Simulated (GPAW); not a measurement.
# KCaF3 (Pm-3m) in GPAW: convergence with k mesh

Aim: find how far k mesh must go before the results for KCaF3 settle, at PBE. This setting moves, with any that are tied to it; all else stays.

Everything below comes from runs of GPAW 26.7.0. Logs are shortened: lines on timing, memory, paths and dates and some standing lists are left out, and cuts for length are marked. The log counts tension as positive stress, the text compression.

### 1 The structure

It takes space group Pm-3m (No. 221, cubic). Conventional cell: a = 4.482 Å, b = 4.482 Å, c = 4.482 Å, α = 90.00°, β = 90.00°, γ = 90.00°. Ca (site symmetry m-3m) is surrounded by 6 F at 2.24 Å. K (site symmetry m-3m) is surrounded by 12 F at 3.17 Å. F (site symmetry 4/mmm) is surrounded by 2 Ca at 2.24 Å.

The cell comes from a database or a generator and needn't be the stable form of this composition.

### 2 With k mesh 2 × 2 × 2

run.py reads:

```python
from ase.dft.bandgap import bandgap
from ase.io import read, write
from ase.units import GPa
from gpaw import GPAW, PW

atoms = read('POSCAR')

calc = GPAW(mode=PW(800),
            xc='PBE',
            kpts={'size': (2, 2, 2), 'gamma': True},
            occupations={'name': 'fermi-dirac', 'width': 0.05},
            nbands=34,
            convergence={'density': 1e-05, 'energy': 1e-05},
            maxiter=100,
            txt='gpaw.txt')
atoms.calc = calc
energy = atoms.get_potential_energy()
forces = atoms.get_forces()
stress = atoms.get_stress()
calc.write('gs.gpw')
write('result.traj', atoms)
print(f'Energy: {energy:.6f} eV')
print('Forces (eV/A):')
print(forces.round(4))
print('Stress (GPa):', (stress / GPa).round(3))
print('Fermi level:', round(calc.get_fermi_level(), 4), 'eV')
print(f'Gap: {bandgap(calc)[0]:.4f} eV, direct: {bandgap(calc, direct=True)[0]:.4f} eV')
```

POSCAR reads:

```
KCaF3
1.0
    4.4817260000      0.0000000000      0.0000000000
    0.0000000000      4.4817260000      0.0000000000
    0.0000000000      0.0000000000      4.4817260000
Ca K F
1 1 3
Direct
    0.0000000000      0.0000000000      0.0000000000
    0.5000000000      0.5000000000      0.5000000000
    0.5000000000      0.0000000000      0.0000000000
    0.0000000000      0.0000000000      0.5000000000
    0.0000000000      0.5000000000      0.0000000000
```

Potentials or basis: GPAW PAW data sets (gpaw-data 1.2.1), pw.

Run with:

```console
$ OMP_NUM_THREADS=1 python run.py
```

Wall time 12 s (1 thread of Arm Neoverse V2, shared host); peak memory 0.19 GiB.

Results:

| Property | Result |
| --- | --- |
| Free energy | -25.7184 eV |
| Pressure | -0.7 GPa |
| Band gap on the k mesh | 6.13 eV, indirect (least direct gap 6.30 eV) |

### 3 With k mesh 3 × 3 × 3

Edit run.py of step 2 so:

```diff
@@ -9,3 +9,3 @@
             xc='PBE',
-            kpts={'size': (2, 2, 2), 'gamma': True},
+            kpts={'size': (3, 3, 3), 'gamma': True},
             occupations={'name': 'fermi-dirac', 'width': 0.05},
```

POSCAR is that of step 2.

Potentials or basis: GPAW PAW data sets (gpaw-data 1.2.1), pw.

Run with:

```console
$ OMP_NUM_THREADS=1 python run.py
```

Wall time 11 s (1 thread of Arm Neoverse V2, shared host); peak memory 0.19 GiB.

What came out:

- Free energy: -25.7724 eV
- Pressure: -1.0 GPa
- Band gap on the k mesh: 6.24 eV, indirect (least direct gap 6.31 eV)

### 4 With k mesh 4 × 4 × 4

Edit run.py of step 3 so:

```diff
@@ -9,3 +9,3 @@
             xc='PBE',
-            kpts={'size': (3, 3, 3), 'gamma': True},
+            kpts={'size': (4, 4, 4), 'gamma': True},
             occupations={'name': 'fermi-dirac', 'width': 0.05},
```

POSCAR is that of step 3.

Run with:

```console
$ OMP_NUM_THREADS=1 python run.py
```

Run time: 24 s. Hardware: 1 thread of Arm Neoverse V2, shared host; peak memory 0.21 GiB.

It converged, with:

| Item | Value |
| --- | --- |
| Free energy | -25.7776 eV |
| Pressure | -1.0 GPa |
| Band gap on the k mesh | 6.14 eV, indirect (least direct gap 6.31 eV) |

### 5 With k mesh 5 × 5 × 5

Edit run.py of step 4 so:

```diff
@@ -9,3 +9,3 @@
             xc='PBE',
-            kpts={'size': (4, 4, 4), 'gamma': True},
+            kpts={'size': (5, 5, 5), 'gamma': True},
             occupations={'name': 'fermi-dirac', 'width': 0.05},
```

POSCAR is that of step 4.

Run with:

```console
$ OMP_NUM_THREADS=1 python run.py
```

Run time: 24 s. Hardware: 1 thread of Arm Neoverse V2, shared host; peak memory 0.21 GiB.

It converged, with:

```
Free energy            : -25.7773 eV
Pressure               : -1.0 GPa
Band gap on the k mesh : 6.18 eV, indirect (least direct gap 6.31 eV)
```

### 6 With k mesh 6 × 6 × 6

Edit run.py of step 5 so:

```diff
@@ -9,3 +9,3 @@
             xc='PBE',
-            kpts={'size': (5, 5, 5), 'gamma': True},
+            kpts={'size': (6, 6, 6), 'gamma': True},
             occupations={'name': 'fermi-dirac', 'width': 0.05},
```

POSCAR is that of step 5.

Potentials or basis: GPAW PAW data sets (gpaw-data 1.2.1), pw.

Run with:

```console
$ OMP_NUM_THREADS=1 python run.py
```

It took 45 s on 1 thread of Arm Neoverse V2, shared host; peak memory 0.25 GiB.

Results (log left out):

| Quantity | Value |
| --- | --- |
| Free energy | -25.7765 eV |
| Pressure | -1.0 GPa |
| Band gap on the k mesh | 6.14 eV, indirect (least direct gap 6.31 eV) |

### 7 With k mesh 7 × 7 × 7

Edit run.py of step 6 so:

```diff
@@ -9,3 +9,3 @@
             xc='PBE',
-            kpts={'size': (6, 6, 6), 'gamma': True},
+            kpts={'size': (7, 7, 7), 'gamma': True},
             occupations={'name': 'fermi-dirac', 'width': 0.05},
```

POSCAR is that of step 6.

Run with:

```console
$ OMP_NUM_THREADS=1 python run.py
```

It took 45 s on 1 thread of Arm Neoverse V2, shared host; peak memory 0.25 GiB.

Results (log left out):

```yaml
Free_energy: -25.7768 eV
Pressure: -1.0 GPa
Band_gap_on_the_k_mesh: 6.16 eV, indirect (least direct gap 6.31 eV)
```

### 8 With k mesh 8 × 8 × 8

Edit run.py of step 7 so:

```diff
@@ -9,3 +9,3 @@
             xc='PBE',
-            kpts={'size': (7, 7, 7), 'gamma': True},
+            kpts={'size': (8, 8, 8), 'gamma': True},
             occupations={'name': 'fermi-dirac', 'width': 0.05},
```

POSCAR is that of step 7.

Potentials or basis: GPAW PAW data sets (gpaw-data 1.2.1), pw.

Run with:

```console
$ OMP_NUM_THREADS=1 python run.py
```

gpaw.txt:

```text
__  _  _
 | _ |_)|_||  |
 |__||  | ||/\| - 26.7.0

Input parameters:
  mode=PW(ecut=800.0),
  convergence={'density': 1e-05, 'energy': 1e-05},
  kpts=MonkhorstPack(size=(8, 8, 8), gamma=True),
  maxiter=100,
  nbands=34,
  occupations=Occupations(name='fermi-dirac', width=0.05),
  xc=XC(name='PBE')

Diagonalizing LCAO Hamiltonian
Converting LCAO to pw mode
    .----------.
   /|          |
  / |          |
 *  |          |
 |  |   K      |
 |  |          |
 F  .----------.
 | F          /
 |/          /
 Ca----F----*

Atoms  # Å, Bohr magnetons
|   | symbol |        x |        y |        z |    initial magnetic moments |
|---|--------|----------|----------|----------|-----------------------------|
| 0 |     Ca | 0.000000 | 0.000000 | 0.000000 | ( 0.0000,  0.0000,  0.0000) |
| 1 |      K | 2.240863 | 2.240863 | 2.240863 | ( 0.0000,  0.0000,  0.0000) |
| 2 |      F | 2.240863 | 0.000000 | 0.000000 | ( 0.0000,  0.0000,  0.0000) |
| 3 |      F | 0.000000 | 0.000000 | 2.240863 | ( 0.0000,  0.0000,  0.0000) |
| 4 |      F | 0.000000 | 2.240863 | 0.000000 | ( 0.0000,  0.0000,  0.0000) |

Unit cell  # Å
| periodic |        x |        y |        z |  lengths |    angles |
|----------|----------|----------|----------|----------|-----------|
|      yes | 4.481726 | 0.000000 | 0.000000 | 4.481726 | 90.000000 |
|      yes | 0.000000 | 4.481726 | 0.000000 | 4.481726 | 90.000000 |
|      yes | 0.000000 | 0.000000 | 4.481726 | 4.481726 | 90.000000 |

Number of symmetries: 48
Symmetry operations  # r_c * U_cc + t_c -> r_c
|    | kind |            matrix            |
|----|------|------------------------------|
|  0 |  E   |  1, 0, 0,  0, 1, 0,  0, 0, 1 |
|  1 |  σ   |  1, 0, 0,  0, 1, 0,  0, 0,-1 |
|  2 |  σ   |  1, 0, 0,  0, 0, 1,  0, 1, 0 |
|  3 |  C4  |  1, 0, 0,  0, 0, 1,  0,-1, 0 |
|  4 |  C4  |  1, 0, 0,  0, 0,-1,  0, 1, 0 |
|  5 |  σ   |  1, 0, 0,  0, 0,-1,  0,-1, 0 |
|  6 |  σ   |  1, 0, 0,  0,-1, 0,  0, 0, 1 |
|  7 |  C2  |  1, 0, 0,  0,-1, 0,  0, 0,-1 |
|  8 |  σ   |  0, 1, 0,  1, 0, 0,  0, 0, 1 |
|  9 |  C2  |  0, 1, 0,  1, 0, 0,  0, 0,-1 |
| 10 |  C3  |  0, 1, 0,  0, 0, 1,  1, 0, 0 |
| 11 |  S6  |  0, 1, 0,  0, 0, 1, -1, 0, 0 |
| 12 |  S6  |  0, 1, 0,  0, 0,-1,  1, 0, 0 |
| 13 |  C3  |  0, 1, 0,  0, 0,-1, -1, 0, 0 |
| 14 |  C4  |  0, 1, 0, -1, 0, 0,  0, 0, 1 |
| 15 |  S4  |  0, 1, 0, -1, 0, 0,  0, 0,-1 |
| 16 |  C3  |  0, 0, 1,  1, 0, 0,  0, 1, 0 |
| 17 |  S6  |  0, 0, 1,  1, 0, 0,  0,-1, 0 |
| 18 |  σ   |  0, 0, 1,  0, 1, 0,  1, 0, 0 |
| 19 |  C4  |  0, 0, 1,  0, 1, 0, -1, 0, 0 |
| 20 |  C2  |  0, 0, 1,  0,-1, 0,  1, 0, 0 |
| 21 |  S4  |  0, 0, 1,  0,-1, 0, -1, 0, 0 |
| 22 |  S6  |  0, 0, 1, -1, 0, 0,  0, 1, 0 |
| 23 |  C3  |  0, 0, 1, -1, 0, 0,  0,-1, 0 |
| 24 |  S6  |  0, 0,-1,  1, 0, 0,  0, 1, 0 |
| 25 |  C3  |  0, 0,-1,  1, 0, 0,  0,-1, 0 |
| 26 |  C4  |  0, 0,-1,  0, 1, 0,  1, 0, 0 |
| 27 |  σ   |  0, 0,-1,  0, 1, 0, -1, 0, 0 |
| 28 |  S4  |  0, 0,-1,  0,-1, 0,  1, 0, 0 |
| 29 |  C2  |  0, 0,-1,  0,-1, 0, -1, 0, 0 |
| 30 |  C3  |  0, 0,-1, -1, 0, 0,  0, 1, 0 |
| 31 |  S6  |  0, 0,-1, -1, 0, 0,  0,-1, 0 |
| 32 |  C4  |  0,-1, 0,  1, 0, 0,  0, 0, 1 |
| 33 |  S4  |  0,-1, 0,  1, 0, 0,  0, 0,-1 |
| 34 |  S6  |  0,-1, 0,  0, 0, 1,  1, 0, 0 |
| 35 |  C3  |  0,-1, 0,  0, 0, 1, -1, 0, 0 |
| 36 |  C3  |  0,-1, 0,  0, 0,-1,  1, 0, 0 |
| 37 |  S6  |  0,-1, 0,  0, 0,-1, -1, 0, 0 |
| 38 |  σ   |  0,-1, 0, -1, 0, 0,  0, 0, 1 |
| 39 |  C2  |  0,-1, 0, -1, 0, 0,  0, 0,-1 |
| 40 |  σ   | -1, 0, 0,  0, 1, 0,  0, 0, 1 |
| 41 |  C2  | -1, 0, 0,  0, 1, 0,  0, 0,-1 |
| 42 |  C2  | -1, 0, 0,  0, 0, 1,  0, 1, 0 |
[... 94 lines left out ...]
    |   4s |  1.000 |      -2.319 |    1.122 |
    |   3p |  6.000 |     -18.813 |    1.106 |
    |    p |        |       8.398 |    1.106 |
    |    d |        |       0.000 |    0.937 |

    Using partial waves for K as LCAO basis

  F:
    name:    Fluorine
    Z:       9.0
    valence: 7
    core:    2
    charge:  0.0  # [|e|]
    compensation charges:
      type: gauss
      rc: 0.20  # [Å]
      lmax: 2
    cutoffs:
      filter: 1.14  # [Å]
      core: 0.74  # [Å]
    projectors
    | kind |    occ | energy [eV] | rcut [Å] |
    |------|--------|-------------|----------|
    |   2s |  2.000 |     -29.898 |    0.635 |
    |   2p |  5.000 |     -11.110 |    0.635 |
    |    s |        |      -2.687 |    0.635 |
    |    p |        |      16.102 |    0.635 |
    |    d |        |       0.000 |    0.635 |

    Using partial waves for F as LCAO basis

Reference energy: -43035.364806  # eV

eigensolver:
  PPCG
  Converge bands: occupied
  niter=2

density mixing:
  MSR1-Mixer
  Pratt-step length: 0.05
  Maximum mixing coefficient: 0.75
  Old densities: 10
  SVD Regularization: 0.005
  Good broyden scale: 1.0
  Trust region scale: 1.0
  Backstep threshold: 4.0
  History deletion threshold: 6.0
  Fourier metric: weight=20.0, sigma=0.015

occupation numbers:
  Fermi-Dirac:
    width: 0.0500  # eV

poisson solver:
  ecut: 6400.0  # eV

xc functional:
  name: PBE with 2 nearest neighbor stencil

convergence criteria:
- Maximum integral of absolute [dens]ity change: 1e-05 electrons / valence electron
- Maximum [total energy] change in last 3 cyles: 1e-05 eV / valence electron
- Maximum integral of absolute [eigenst]ate change: 4e-08 eV^2 / valence electron
maximum number of iterations: 100

SCF iterations
|iter     | |      energy | eigst |  dens |
|---------|-|-------------|-------|-------|
|iter:   1| |  -27.433365 | +0.07 |       |
|iter:   2| |  -27.048603 | -1.90 | -1.13 |
|iter:   3| |  -25.791459 | -0.69 | -1.18 |
|iter:   4| |  -25.770444 | -2.83 | -1.56 |
|iter:   5| |  -25.776130 | -3.10 | -1.84 |
|iter:   6| |  -25.776810 | -4.66 | -2.66 |
|iter:   7| |  -25.776911 | -5.88 | -3.17 |
|iter:   8| |  -25.776923c| -6.43 | -3.69 |
|iter:   9| |  -25.776923c| -7.65c| -4.82 |
|iter:  10| |  -25.776924c| -7.83c| -5.25c|

Converged in 10 steps
Energy contributions relative to reference atoms: (reference = -43035.364806)

Energy contributions:
  Kinetic:          24.967792
  Coulomb:         -22.551506
  Zero:             -1.027687
  External:          0.000000
  Xc:              -27.165523
  Entropy:          -0.000000
  Spinorbit:         0.000000
  ----------------------------
  Free energy:     -25.776924
  Extrapolated:    -25.776924

dipole moment: (-41.524362, -41.524362, -41.524362)  # |e|*Ang

Fermi level: 1.071
Eigenvalues  # (at kpt = [0.000, 0.000, 0.000])
| band index |      eig [eV] | occ [0-2] |
|------------|---------------|-----------|
|          0 |       -36.170 |     2.000 |
|        ... |               |           |
|         12 |        -1.554 |     2.000 |
|         13 |        -1.554 |     2.000 |
|         14 |        -1.052 |     2.000 |
|         15 |        -1.052 |     2.000 |
|         16 |        -1.052 |     2.000 |
|         17 |        -0.849 |     2.000 |
[... 8 lines left out ...]
|         26 |        10.381 |     0.000 |
|         27 |        10.381 |     0.000 |
|        ... |               |           |
|         33 |        13.566 |     0.000 |

Gap: 6.140 eV
Transition (v -> c):
  (s=0, k=34, n=19, [0.50, 0.50, 0.50]) -> (s=0, k=0, n=20, [0.00, 0.00, 0.00])
Direct/indirect transitions are different
Direct gap: 6.314 eV
Transition at: (s=0, k=0, n=19, [0.00, 0.00, 0.00])

Forces  # eV/Ang
|        x |        y |        z |
|----------|----------|----------|
| -0.00000 | -0.00000 | -0.00000 |  # Ca   0
|  0.00000 |  0.00000 |  0.00000 |  # K    1
|  0.00000 | -0.00000 | -0.00000 |  # F    2
| -0.00000 | -0.00000 |  0.00000 |  # F    3
| -0.00000 |  0.00000 | -0.00000 |  # F    4

Stress tensor  # eV/Ang^3
|        x |        y |        z |
|----------|----------|----------|
| 0.006170 | 0.000000 | 0.000000 |
| 0.000000 | 0.006170 | 0.000000 |
| 0.000000 | 0.000000 | 0.006170 |

# Writing to gs.gpw (mode='')
```

Run time: 77 s. Hardware: 1 thread of Arm Neoverse V2, shared host; peak memory 0.3 GiB.

What came out:

| Quantity | Value |
| --- | --- |
| Free energy | -25.7769 eV |
| Pressure | -1.0 GPa |
| Band gap on the k mesh | 6.14 eV, indirect (least direct gap 6.31 eV) |

### 9 Result

```tsv
k mesh	energy less the tightest run, at zero smearing (meV/atom)	pressure (GPa)	gap on the mesh (eV)	SCF cycles	CPU time (s)	peak memory (GiB)
2 × 2 × 2	11.70	-0.72	6.126	10	12	0.19
3 × 3 × 3	0.90	-0.97	6.236	10	11	0.19
4 × 4 × 4	-0.13	-0.99	6.140	10	24	0.21
5 × 5 × 5	-0.08	-0.99	6.177	10	24	0.21
6 × 6 × 6	0.07	-0.99	6.140	10	45	0.25
7 × 7 × 7	0.02	-0.99	6.159	10	45	0.25
8 × 8 × 8	0.00	-0.99	6.140	10	77	0.3
```

Against the tightest run, the energy stays within 1 meV/atom from 3 × 3 × 3 on; the pressure stays within 0.1 GPa from 3 × 3 × 3 on. Not settled before the last step: the gap on the mesh (to 0.01 eV). Meshes of other sizes hit other points, so gaps and Fermi surfaces needn't settle smoothly. The tightest run that finished is the yardstick and may itself not be fully converged.
